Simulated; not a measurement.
Zn: the effect of functional

The system is Zn.

```
Zn
1.0
     2.65208    0.00000    0.00000
    -1.32604    2.29677    0.00000
     0.00000    0.00000    4.93267
Zn
2
Cartesian
  1.3260 0.7656 3.6995
  0.0000 1.5312 1.2332
```

The cell isn't the ideal one: volume scaled by 0.98.

Alike in all runs:

* Program: an electronic-structure code
* Task: single point
* Potentials or basis: all-electron LAPW, scalar-relativistic
* Basis error allowed: 0.001 eV/atom
* k mesh: 11 × 11 × 6
* Occupations: fermi-dirac, width 0.05 eV
* Spin: no spin polarisation

Problem. One run gave: pressure -3.3 GPa. Which functional did it use?
A. LDA
B. PBEsol
C. r2SCAN

Solution. C.

```tsv
functional	cutoff	pressure (GPa)
LDA	269 eV (chosen from the basis error)	-7.9
PBEsol	268 eV (chosen from the basis error)	-4.3
r2SCAN	268 eV (chosen from the basis error)	-3.3
```

Cost: 3 timed runs behind this (inputs of 2 atoms) took 23 to 37 s of wall time each, on one thread of Intel Xeon at 2.5 GHz (Skylake/Cascade Lake). The hosts were shared with other jobs. The program was a development build.
